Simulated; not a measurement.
Input and output for Ba2N: DFT, PBEsol, all-electron LAPW, scalar-relativistic.

The cell is entry 8102920 of the Crystallography Open Database, unrelaxed.

Command: `dft run input.yaml --threads 1 --pin off --max-ram 3072MiB --backend cpu --events-out ev --progress --plain --runs-dir out` It took 32 s on 1 thread of Arm Neoverse V1, with other jobs on the host, peak memory 0.39 GiB.

```yaml
crystal:
  lattice:
    - [2.0145, 1.1630721173, 7.475]
    - [-2.0145, 1.1630721173, 7.475]
    - [0.0, -2.3261442346, 7.475]
  atoms:
    - { symbol: Ba, position: [0.26647, 0.26647, 0.26647] }
    - { symbol: Ba, position: [0.73353, 0.73353, 0.73353] }
    - { symbol: "N", position: [0.0, 0.0, 0.0] }
kpoints:
  mp_grid: { grid: [7, 7, 7] }
scf:
  occupations: { method: fermi_dirac, width: 0.03 }
hamiltonian:
  xc: pbesol
  pseudopotentials: { kind: all_electron, lapw: { basis_error: 0.001 } }
output:
  forces: true
  stress: true
  eigenvalues: true
  populations: true
```

Output:

```
Ba: projections on atomic orbitals take those of the free atom 1s2 2s2 2p6 3s2 3p6 3d10 4s2 4p6 4d10 5s2 5p6 6s2, of charge +0.00 (hamiltonian.pseudopotentials.projection_atoms)
N: projections on atomic orbitals take those of the free atom 1s2 2s2 2p3, of charge +0.00 (hamiltonian.pseudopotentials.projection_atoms)
LAPW: plane waves up to 7.000 Å⁻¹, error target 1.0e-3 eV per atom; small_component_spin mean_spin; N in spheres of 1.288 Å, 5 of its electrons in bands, Dirac shells []; Ba in spheres of 1.479 Å, 28 of its electrons in bands, Dirac shells [] (how accurate: hamiltonian.pseudopotentials.lapw.basis_error, Limitations)
Engine: dft
Pseudopotentials: kind: all_electron
Pseudopotential: Ba, LAPW, valence charge 28, lapw/all_electron/scalar/gaussian/Ba, Koelling and Harmon's equation, gaussian nucleus
Pseudopotential: N, LAPW, valence charge 5, lapw/all_electron/scalar/gaussian/N, Koelling and Harmon's equation, gaussian nucleus
Functional definition: PBEsol
  exchange = pbesol_x
  correlation = pbesol_c
Crystal: 3 atoms, lattice volume = 105.084 Å³
Basis set: ecut = 186.6997275847822 eV, 611 PW (Γ), FFT grids on a1−a3, a2−a3, a3, exchange–correlation at level 2
Bands: 37, of which v1, the nominal top of the filled ones, is band 31 counted from 1 (30 counted from 0)
Symmetry: 12 space group operations
Space group: R-3m (ITA 166), of the structure as read, at distance tolerance 4.7e-5 Å
k-points: 44 of 343
Non-local potential: Ba, projectors of the file, none
Non-local potential: N, projectors of the file, none
Initial density: superposition of atomic densities (chi_scale 0.1, normalization cell, long waves kept (reshape's long-wave potential 0.31 eV rms))
Initial wavefunctions: plane waves of lowest kinetic energy (no species holds an atomic orbital)
Functional: x = pbesol(κ = 0.804, μ = 0.12345679012345678), c = pbesol(β = 0.046)
iter 1 solved again at ethr=2.91e-2 eV; its pass at ethr=1.00e-1 eV (dr2=1.77e1 eV) is discarded
SCF iter   1: F=—  HF=-444062.661230 eV  |F-HF|=—  |Δ(HF+E_count)|=         —  Δρ=6.06e-2  dr2=1.77e1  ethr=2.91e-2  ⟨swp⟩=2.0  Hψ=10547  notcnv=0
preconditioner: auto → LDOS  [metal: Δε(μ)=0.006 eV  Ē_g=12.319 eV  σ=0.030 eV  W_gap=0.05  n_scr=28 (ndim 8)  ℏωp=15.8 eV  f_vac=0.028  D(μ)=4.14/eV (n_scr^D=36)  β→1.0]
SCF iter   2: F=—  HF=-444084.318269 eV  |F-HF|=—  |Δ(HF+E_count)|=    2.17e1  Δρ=1.50e-1  dr2=8.44e1  ethr=2.91e-2  ⟨swp⟩=3.9  Hψ=5548  notcnv=0  recentre
SCF iter   3: F=—  HF=-444057.622340 eV  |F-HF|=—  |Δ(HF+E_count)|=    2.67e1  Δρ=2.34e-2  dr2=3.33e0  ethr=2.91e-2  ⟨swp⟩=3.2  Hψ=5289  notcnv=0
SCF iter   4: F=—  HF=-444057.041419 eV  |F-HF|=—  |Δ(HF+E_count)|=   5.81e-1  Δρ=1.23e-2  dr2=6.44e-1  ethr=5.45e-3  ⟨swp⟩=3.0  Hψ=5738  notcnv=0
SCF iter   5: F=—  HF=-444056.952044 eV  |F-HF|=—  |Δ(HF+E_count)|=         —  Δρ=6.52e-3  dr2=6.90e-2  ethr=1.06e-3  ⟨swp⟩=3.0  Hψ=5911  notcnv=0
the basis was enlarged: its passes take 3.5 MiB over the memory plan, 1 of 1 planned eigensolver slots
SCF iter   6: F=—  HF=-444056.938115 eV  |F-HF|=—  |Δ(HF+E_count)|=   1.39e-2  Δρ=2.83e-3  dr2=3.37e-2  ethr=1.13e-4  ⟨swp⟩=3.0  Hψ=5801  notcnv=0
SCF iter   7: F=—  HF=-444056.933331 eV  |F-HF|=—  |Δ(HF+E_count)|=   4.78e-3  Δρ=1.63e-3  dr2=1.07e-2  ethr=5.53e-5  ⟨swp⟩=2.0  Hψ=5494  notcnv=0
SCF iter   8: F=—  HF=-444056.932341 eV  |F-HF|=—  |Δ(HF+E_count)|=   9.90e-4  Δρ=1.01e-3  dr2=4.80e-3  ethr=1.75e-5  ⟨swp⟩=2.0  Hψ=5254  notcnv=0
iter 9 solved again at ethr=1.35e-7 eV; its pass at ethr=7.87e-6 eV (dr2=8.20e-5 eV) is discarded
SCF iter   9: F=—  HF=-444056.931470 eV  |F-HF|=—  |Δ(HF+E_count)|=   8.72e-4  Δρ=1.67e-4  dr2=8.08e-5  ethr=1.35e-7  ⟨swp⟩=2.6  Hψ=8706  notcnv=0
SCF iter  10: F=—  HF=-444056.931468 eV  |F-HF|=—  |Δ(HF+E_count)|=   1.30e-6  Δρ=9.21e-5  dr2=2.64e-5  ethr=1.32e-7  ⟨swp⟩=2.2  Hψ=5286  notcnv=0
SCF iter  11: F=—  HF=-444056.931463 eV  |F-HF|=—  |Δ(HF+E_count)|=   4.79e-6  Δρ=7.20e-6  dr2=1.77e-7  ethr=4.33e-8  ⟨swp⟩=2.7  Hψ=5321  notcnv=0
SCF iter  12: F=-444056.931463 eV  HF=-444056.931463 eV  |F-HF|=1.16e-9  |Δ(HF+E_count)|=   2.09e-7  Δρ=2.42e-6  dr2=9.66e-9  ethr=2.91e-10  ⟨swp⟩=3.0  Hψ=5448  notcnv=0
SCF 1 converged in 12 iterations: F = -444056.931463 eV  dr2 = 9.66e-9
SCF converged after 12 iterations
Free energy (F): -444056.931463 eV
Harris-Foulkes:  -444056.931463 eV  (|F-HF|=1.16e-9)
Internal energy: -444056.923474 eV  (E = F + TS)
E sigma→0 (E₀):  -444056.927468 eV
Entropy (-TS):   -0.007990 eV (-2.663 meV/atom)
Fermi energy:    9.972746 eV
--- Per-component energies (eV) ---
  E_band       = -4420.863264
  E_kinetic    = 473009.230982
  E_xc         = -10793.190102
  E_electrostatic = -906272.964354  (all electrons and nuclei)
  E_smearing   = -0.007990  (= −TS)
  E_closure    = 0.000000  (closes the sum)
  E_atoms      = -444042.509025  (free atoms, spherical and without spin; not in F)
  Σ components = -444056.931463   (vs F -444056.931463, Δ=0.00e0)
  Basis errors (estimates in eV, not in F): energy 4.9e-4 per atom: plane waves 4.4e-4 (2.6e-4 summed), levels above the bands 5.3e-57, relativity 2.4e-8, radial functions 4.7e-5, core shells 4.1e-7; eigenvalues (radial functions only) 5.5e-6; not estimated: angular momenta, meshes, grids; target (lapw.basis_error) 1.0e-3; muffin-tin radii N 1.288 Å, Ba 1.479 Å
--- Forces (eV/Å), atoms counted from 1 ---
  atom   1  Ba    -0.00000000    -0.00000000     0.36321485
  atom   2  Ba     0.00000000     0.00000000    -0.36321485
  atom   3  N      0.00000000     0.00000000    -0.00000000
  max |Σ_I F_I| component: 2.63e-31 eV/Å
--- Stress (GPa, compression-positive) ---
       -2.170707       0.000000      -0.000000
        0.000000      -2.170707      -0.000000
       -0.000000      -0.000000      -1.434063
  P = ⅓ Tr σ = -1.9252 GPa (-19.252 kbar)
--- Band table (eV; the first three rows and the last of 44) ---
  k-point 0: bands = ["-227.5826", "-227.5826", "-164.8023", "-164.8023", "-164.8023", "-164.8023", "-164.7914", "-164.7914", "-73.7340", "-73.7340", "-73.7340", "-73.7340", "-73.7236", "-73.7236", "-73.7189", "-73.7189", "-73.7189", "-73.7189", "-18.1898", "-18.0306", "-4.5911", "-2.9803", "-2.9803", "-2.9178", "-2.8680", "-2.8680", "-1.1597", "7.1412", "7.9855", "7.9855", "8.3660", "11.5994", "11.8303", "12.3561", "12.3561", "13.9568", "13.9568"]
  k-point 1: bands = ["-227.5826", "-227.5826", "-164.8023", "-164.8023", "-164.8023", "-164.8023", "-164.7914", "-164.7914", "-73.7340", "-73.7340", "-73.7340", "-73.7340", "-73.7236", "-73.7236", "-73.7189", "-73.7189", "-73.7189", "-73.7188", "-18.1624", "-18.0175", "-4.5584", "-3.2499", "-3.0817", "-3.0528", "-2.8957", "-2.8854", "-1.0631", "7.4379", "7.6878", "8.0727", "9.0346", "11.2150", "11.8339", "12.1204", "12.6304", "12.9669", "13.8339"]
  k-point 2: bands = ["-227.5826", "-227.5826", "-164.8023", "-164.8023", "-164.8023", "-164.8023", "-164.7914", "-164.7914", "-73.7340", "-73.7340", "-73.7340", "-73.7340", "-73.7236", "-73.7235", "-73.7189", "-73.7189", "-73.7189", "-73.7188", "-18.0968", "-17.9910", "-4.5826", "-3.6779", "-3.3439", "-3.1903", "-2.9445", "-2.9375", "-1.0391", "7.5665", "8.1886", "8.2218", "9.5431", "10.6126", "11.6444", "12.3027", "12.7505", "13.2755", "13.7844"]
  k-point 43: bands = ["-227.5826", "-227.5826", "-164.8023", "-164.8023", "-164.8023", "-164.8023", "-164.7914", "-164.7914", "-73.7340", "-73.7340", "-73.7340", "-73.7340", "-73.7236", "-73.7236", "-73.7189", "-73.7189", "-73.7189", "-73.7188", "-18.1586", "-18.0216", "-4.5209", "-3.2689", "-3.0693", "-3.0527", "-2.9597", "-2.8856", "-1.0355", "7.3518", "7.9216", "8.0739", "9.1923", "10.7978", "11.2212", "12.4288", "12.7606", "13.2196", "13.6128"]
--- Löwdin populations: 3 sites ---
  site symbol       q [e]
     0     Ba     54.6220
     1     Ba     54.6220
     2      N      8.6800
  spilling = 0.009042 (of n_electrons = 119.000000)
```

populations.tsv:

```
# site	symbol	l	j	q
# orbitals = lowdin
# n_electrons = 119.000000
# spilling = 0.009042
# projection_atom_Ba: 1s2 2s2 2p6 3s2 3p6 3d10 4s2 4p6 4d10 5s2 5p6 6s2
# projection_atom_N: 1s2 2s2 2p3
0	Ba	0_1S	-	2.000000
0	Ba	0_2S	-	1.999987
0	Ba	0_3S	-	1.999824
0	Ba	0_4S	-	1.997978
0	Ba	0_5S	-	1.965761
0	Ba	0_6S	-	0.703590
0	Ba	1_2P	-	6.000000
0	Ba	1_3P	-	5.999996
0	Ba	1_4P	-	5.999800
0	Ba	1_5P	-	5.955135
0	Ba	2_3D	-	9.999999
0	Ba	2_4D	-	9.999952
1	Ba	0_1S	-	2.000000
1	Ba	0_2S	-	1.999987
1	Ba	0_3S	-	1.999824
1	Ba	0_4S	-	1.997978
1	Ba	0_5S	-	1.965761
1	Ba	0_6S	-	0.703590
1	Ba	1_2P	-	6.000000
1	Ba	1_3P	-	5.999996
1	Ba	1_4P	-	5.999800
1	Ba	1_5P	-	5.955135
1	Ba	2_3D	-	9.999999
1	Ba	2_4D	-	9.999952
2	N	0_1S	-	1.999364
2	N	0_2S	-	1.875189
2	N	1_2P	-	4.805441
```

Next run (one bond, the shortest of the undistorted cell, set to 2.601 Å), as changes to the input before:

```diff
   atoms:
-    - { symbol: Ba, position: [0.26647, 0.26647, 0.26647] }
+    - { symbol: Ba, position: [0.2584759, 0.2584759, 0.2884759] }
-    - { symbol: "N", position: [0.0, 0.0, 0.0] }
+    - { symbol: "N", position: [0.0079941, 0.0079941, -0.0220059] }
 kpoints:
```

Results part of the output:

```
SCF 1 converged in 12 iterations: F = -444056.921042 eV  dr2 = 9.09e-8
SCF converged after 12 iterations
Free energy (F): -444056.921042 eV
Harris-Foulkes:  -444056.921042 eV  (|F-HF|=2.89e-8)
Internal energy: -444056.912948 eV  (E = F + TS)
E sigma→0 (E₀):  -444056.916995 eV
Entropy (-TS):   -0.008094 eV (-2.698 meV/atom)
Fermi energy:    9.981500 eV
--- Per-component energies (eV) ---
  E_band       = -5148.753439
  E_kinetic    = 473010.142317
  E_xc         = -10793.506731
  E_electrostatic = -906273.548534  (all electrons and nuclei)
  E_smearing   = -0.008094  (= −TS)
  E_closure    = 0.000000  (closes the sum)
  E_atoms      = -444042.509025  (free atoms, spherical and without spin; not in F)
  Σ components = -444056.921042   (vs F -444056.921042, Δ=0.00e0)
  Basis errors (estimates in eV, not in F): energy 5.1e-4 per atom: plane waves 4.6e-4 (2.6e-4 summed), levels above the bands 2.3e-57, relativity 2.1e-8, radial functions 5.3e-5, core shells 6.7e-10; eigenvalues (radial functions only) 4.0e-6; not estimated: angular momenta, meshes, grids; target (lapw.basis_error) 1.0e-3; muffin-tin radii N 1.197 Å, Ba 1.405 Å
--- Forces (eV/Å), atoms counted from 1 ---
  atom   1  Ba     0.00000000     0.19896035    -0.02877011
  atom   2  Ba     0.00000000    -0.01053714    -0.30700348
  atom   3  N      0.00000000    -0.18842994     0.33555765
  max |Σ_I F_I| component: 2.16e-4 eV/Å
--- Stress (GPa, compression-positive) ---
       -1.801896       0.000000       0.000000
        0.000000      -1.833161      -0.445013
        0.000000      -0.445013      -0.635457
  P = ⅓ Tr σ = -1.4235 GPa (-14.235 kbar)
--- Band table (eV; the first three rows and the last of 100) ---
  k-point 0: bands = ["-364.2927", "-227.7105", "-227.4057", "-164.9341", "-164.9283", "-164.9173", "-164.6282", "-164.6211", "-164.6177", "-73.8638", "-73.8628", "-73.8495", "-73.8488", "-73.8431", "-73.5587", "-73.5557", "-73.5494", "-73.5494", "-73.5397", "-18.2587", "-17.9376", "-4.6493", "-3.0612", "-3.0605", "-2.9033", "-2.7799", "-2.7739", "-1.1390", "7.0906", "7.8988", "7.8998", "8.3909", "11.5037", "11.9140", "12.3175", "12.3761", "13.8177", "13.9759"]
  k-point 1: bands = ["-364.2927", "-227.7105", "-227.4057", "-164.9341", "-164.9283", "-164.9173", "-164.6282", "-164.6211", "-164.6177", "-73.8638", "-73.8628", "-73.8495", "-73.8488", "-73.8431", "-73.5587", "-73.5557", "-73.5494", "-73.5494", "-73.5398", "-18.2347", "-17.9205", "-4.6224", "-3.3140", "-3.1199", "-3.0285", "-2.8797", "-2.8057", "-1.0188", "7.3797", "7.6489", "7.9997", "9.0497", "11.1529", "11.8323", "12.1712", "12.5858", "12.9278", "13.8748"]
  k-point 2: bands = ["-364.2927", "-227.7105", "-227.4057", "-164.9341", "-164.9283", "-164.9173", "-164.6282", "-164.6211", "-164.6177", "-73.8638", "-73.8628", "-73.8495", "-73.8488", "-73.8431", "-73.5587", "-73.5557", "-73.5494", "-73.5494", "-73.5398", "-18.1799", "-17.8818", "-4.6597", "-3.7362", "-3.3204", "-3.2453", "-2.9118", "-2.8795", "-0.9708", "7.5242", "8.1769", "8.1965", "9.5797", "10.5656", "11.6251", "12.2616", "12.8418", "13.2281", "13.7704"]
  k-point 99: bands = ["-364.2927", "-227.7105", "-227.4057", "-164.9341", "-164.9283", "-164.9173", "-164.6282", "-164.6211", "-164.6177", "-73.8638", "-73.8628", "-73.8495", "-73.8488", "-73.8431", "-73.5587", "-73.5557", "-73.5494", "-73.5494", "-73.5397", "-18.2326", "-17.9231", "-4.5882", "-3.3299", "-3.1229", "-3.0001", "-2.9377", "-2.8063", "-1.0118", "7.3155", "7.8479", "7.9890", "9.1931", "10.7767", "11.2613", "12.4043", "12.7133", "13.2329", "13.6559"]
--- Löwdin populations: 3 sites ---
  site symbol       q [e]
     0     Ba     54.5909
     1     Ba     54.6361
     2      N      8.6878
  spilling = 0.009119 (of n_electrons = 119.000000)
```

Next run (one bond, the shortest of the undistorted cell, set to 2.435 Å), as changes to the input before:

```diff
   atoms:
-    - { symbol: Ba, position: [0.2584759, 0.2584759, 0.2884759] }
+    - { symbol: Ba, position: [0.2504818, 0.2504818, 0.3104818] }
-    - { symbol: "N", position: [0.0079941, 0.0079941, -0.0220059] }
+    - { symbol: "N", position: [0.0159882, 0.0159882, -0.0440118] }
 kpoints:
```

Command: `dft run input.yaml --threads 1 --pin off --max-ram 3072MiB --backend cpu --events-out ev --progress --plain --runs-dir out` It took 3 min on 1 thread of Arm Neoverse V1 (shared host), peak memory 0.65 GiB.

Results part of the output:

```
SCF 1 converged in 12 iterations: F = -444056.827364 eV  dr2 = 6.05e-8
SCF converged after 12 iterations
Free energy (F): -444056.827364 eV
Harris-Foulkes:  -444056.827364 eV  (|F-HF|=7.04e-9)
Internal energy: -444056.819392 eV  (E = F + TS)
E sigma→0 (E₀):  -444056.823378 eV
Entropy (-TS):   -0.007972 eV (-2.657 meV/atom)
Fermi energy:    9.972800 eV
--- Per-component energies (eV) ---
  E_band       = -5147.539565
  E_kinetic    = 473011.769414
  E_xc         = -10794.006842
  E_electrostatic = -906274.581964  (all electrons and nuclei)
  E_smearing   = -0.007972  (= −TS)
  E_closure    = 0.000000  (closes the sum)
  E_atoms      = -444042.509025  (free atoms, spherical and without spin; not in F)
  Σ components = -444056.827364   (vs F -444056.827364, Δ=0.00e0)
  Basis errors (estimates in eV, not in F): energy 5.3e-4 per atom: plane waves 4.9e-4 (2.8e-4 summed), levels above the bands 3.6e-57, relativity 2.3e-8, radial functions 4.5e-5, core shells 5.0e-10; eigenvalues (radial functions only) 3.2e-6; not estimated: angular momenta, meshes, grids; target (lapw.basis_error) 1.0e-3; muffin-tin radii N 1.104 Å, Ba 1.331 Å
--- Forces (eV/Å), atoms counted from 1 ---
  atom   1  Ba     0.00000000     0.66124623    -0.61355932
  atom   2  Ba     0.00000000    -0.05045634    -0.23663899
  atom   3  N      0.00000000    -0.61081580     0.85041063
  max |Σ_I F_I| component: 2.12e-4 eV/Å
--- Stress (GPa, compression-positive) ---
       -1.328530       0.000000       0.000000
        0.000000      -0.693285      -1.431498
        0.000000      -1.431498       0.490662
  P = ⅓ Tr σ = -0.5104 GPa (-5.104 kbar)
--- Band table (eV; the first three rows and the last of 100) ---
  k-point 0: bands = ["-364.2647", "-227.8459", "-227.1905", "-165.0732", "-165.0616", "-165.0508", "-164.4161", "-164.4101", "-164.3977", "-74.0007", "-73.9997", "-73.9869", "-73.9819", "-73.9751", "-73.3498", "-73.3451", "-73.3378", "-73.3350", "-73.3224", "-18.3800", "-17.7838", "-4.7568", "-3.1930", "-3.1819", "-2.9384", "-2.6771", "-2.6271", "-1.0125", "7.0201", "7.7777", "7.8213", "8.4321", "11.2712", "11.9893", "12.2233", "12.5081", "13.6325", "13.8803"]
  k-point 1: bands = ["-364.2647", "-227.8459", "-227.1905", "-165.0732", "-165.0616", "-165.0508", "-164.4161", "-164.4101", "-164.3977", "-74.0007", "-73.9997", "-73.9869", "-73.9819", "-73.9751", "-73.3498", "-73.3451", "-73.3378", "-73.3349", "-73.3224", "-18.3578", "-17.7639", "-4.7428", "-3.4320", "-3.2349", "-3.0331", "-2.8322", "-2.6674", "-0.8623", "7.2943", "7.6242", "7.8940", "9.0790", "11.0271", "11.7836", "12.2563", "12.4958", "12.9022", "13.9253"]
  k-point 2: bands = ["-364.2647", "-227.8459", "-227.1905", "-165.0732", "-165.0616", "-165.0508", "-164.4161", "-164.4101", "-164.3977", "-74.0007", "-73.9997", "-73.9869", "-73.9819", "-73.9751", "-73.3498", "-73.3451", "-73.3377", "-73.3349", "-73.3224", "-18.3075", "-17.7184", "-4.8067", "-3.8504", "-3.3498", "-3.3216", "-2.8770", "-2.7563", "-0.7777", "7.4749", "8.1093", "8.2035", "9.6210", "10.5165", "11.5938", "12.1452", "13.0029", "13.1631", "13.7373"]
  k-point 99: bands = ["-364.2647", "-227.8459", "-227.1905", "-165.0732", "-165.0616", "-165.0508", "-164.4161", "-164.4101", "-164.3977", "-74.0007", "-73.9997", "-73.9869", "-73.9819", "-73.9751", "-73.3498", "-73.3451", "-73.3378", "-73.3349", "-73.3224", "-18.3563", "-17.7664", "-4.7085", "-3.4453", "-3.2495", "-2.9712", "-2.8696", "-2.6900", "-0.8834", "7.2644", "7.7470", "7.9006", "9.1990", "10.6771", "11.3461", "12.2724", "12.6798", "13.2734", "13.6851"]
--- Löwdin populations: 3 sites ---
  site symbol       q [e]
     0     Ba     54.5545
     1     Ba     54.6503
     2      N      8.6961
  spilling = 0.009236 (of n_electrons = 119.000000)
```

Next run (one bond, the shortest of the undistorted cell, set to 2.269 Å), as changes to the input before:

```diff
   atoms:
-    - { symbol: Ba, position: [0.2504818, 0.2504818, 0.3104818] }
+    - { symbol: Ba, position: [0.2424877, 0.2424877, 0.3324877] }
-    - { symbol: "N", position: [0.0159882, 0.0159882, -0.0440118] }
+    - { symbol: "N", position: [0.0239823, 0.0239823, -0.0660177] }
 kpoints:
```

Command: `dft run input.yaml --threads 1 --pin off --max-ram 3072MiB --backend cpu --events-out ev --progress --plain --runs-dir out` It took 4 min on 1 thread of Arm Neoverse V1, on a shared host, peak memory 0.77 GiB.

Results part of the output:

```
SCF 1 converged in 12 iterations: F = -444056.584630 eV  dr2 = 5.07e-8
SCF converged after 12 iterations
Free energy (F): -444056.584630 eV
Harris-Foulkes:  -444056.584630 eV  (|F-HF|=3.66e-8)
Internal energy: -444056.577058 eV  (E = F + TS)
E sigma→0 (E₀):  -444056.580844 eV
Entropy (-TS):   -0.007572 eV (-2.524 meV/atom)
Fermi energy:    9.940263 eV
--- Per-component energies (eV) ---
  E_band       = -5145.845278
  E_kinetic    = 473014.355685
  E_xc         = -10794.767717
  E_electrostatic = -906276.165025  (all electrons and nuclei)
  E_smearing   = -0.007572  (= −TS)
  E_closure    = 0.000000  (closes the sum)
  E_atoms      = -444042.509025  (free atoms, spherical and without spin; not in F)
  Σ components = -444056.584630   (vs F -444056.584630, Δ=0.00e0)
  Basis errors (estimates in eV, not in F): energy 5.4e-4 per atom: plane waves 5.0e-4 (2.9e-4 summed), levels above the bands 5.0e-57, relativity 6.1e-8, radial functions 4.6e-5, core shells 2.4e-9; eigenvalues (radial functions only) 2.7e-6; not estimated: angular momenta, meshes, grids; target (lapw.basis_error) 1.0e-3; muffin-tin radii N 1.013 Å, Ba 1.256 Å
--- Forces (eV/Å), atoms counted from 1 ---
  atom   1  Ba     0.00000000     1.53146085    -1.49338706
  atom   2  Ba     0.00000000    -0.10734724    -0.14612779
  atom   3  N      0.00000000    -1.42417791     1.63949862
  max |Σ_I F_I| component: 6.43e-5 eV/Å
--- Stress (GPa, compression-positive) ---
       -0.748014       0.000000       0.000000
        0.000000       1.638839      -3.094052
        0.000000      -3.094052       2.075014
  P = ⅓ Tr σ = 0.9886 GPa (9.886 kbar)
--- Band table (eV; the first three rows and the last of 100) ---
  k-point 0: bands = ["-364.2221", "-227.9918", "-226.9274", "-165.2222", "-165.2058", "-165.1955", "-164.1565", "-164.1520", "-164.1306", "-74.1476", "-74.1470", "-74.1350", "-74.1257", "-74.1185", "-73.0947", "-73.0914", "-73.0773", "-73.0750", "-73.0589", "-18.5199", "-17.6134", "-4.9475", "-3.3385", "-3.3207", "-3.1078", "-2.5702", "-2.4543", "-0.7185", "6.9166", "7.6028", "7.7696", "8.4954", "10.9826", "12.0392", "12.0900", "12.6689", "13.4504", "13.7734"]
  k-point 1: bands = ["-364.2221", "-227.9918", "-226.9274", "-165.2222", "-165.2058", "-165.1955", "-164.1565", "-164.1520", "-164.1306", "-74.1476", "-74.1470", "-74.1350", "-74.1257", "-74.1185", "-73.0947", "-73.0914", "-73.0773", "-73.0750", "-73.0589", "-18.4986", "-17.5913", "-4.9573", "-3.5699", "-3.3707", "-3.2066", "-2.7108", "-2.5010", "-0.5492", "7.1702", "7.6196", "7.7383", "9.1322", "10.8393", "11.7455", "12.2679", "12.3729", "12.9344", "13.9528"]
  k-point 2: bands = ["-364.2221", "-227.9918", "-226.9274", "-165.2222", "-165.2058", "-165.1955", "-164.1565", "-164.1520", "-164.1306", "-74.1475", "-74.1470", "-74.1350", "-74.1257", "-74.1185", "-73.0948", "-73.0914", "-73.0773", "-73.0750", "-73.0589", "-18.4502", "-17.5405", "-5.0692", "-3.9919", "-3.4797", "-3.4173", "-2.8027", "-2.6025", "-0.4284", "7.4044", "8.0001", "8.2033", "9.6745", "10.4610", "11.5387", "12.0125", "13.0805", "13.1790", "13.7089"]
  k-point 99: bands = ["-364.2221", "-227.9918", "-226.9274", "-165.2222", "-165.2058", "-165.1955", "-164.1565", "-164.1520", "-164.1306", "-74.1476", "-74.1470", "-74.1350", "-74.1257", "-74.1185", "-73.0947", "-73.0914", "-73.0773", "-73.0750", "-73.0589", "-18.4971", "-17.5945", "-4.9178", "-3.5879", "-3.3960", "-3.1192", "-2.7191", "-2.5526", "-0.5934", "7.1780", "7.5984", "7.8369", "9.2122", "10.5449", "11.4247", "12.0755", "12.6378", "13.3086", "13.6965"]
--- Löwdin populations: 3 sites ---
  site symbol       q [e]
     0     Ba     54.5072
     1     Ba     54.6669
     2      N      8.7032
  spilling = 0.009434 (of n_electrons = 119.000000)
```

Spin–orbit coupling is left out, which matters for the heavy atoms.
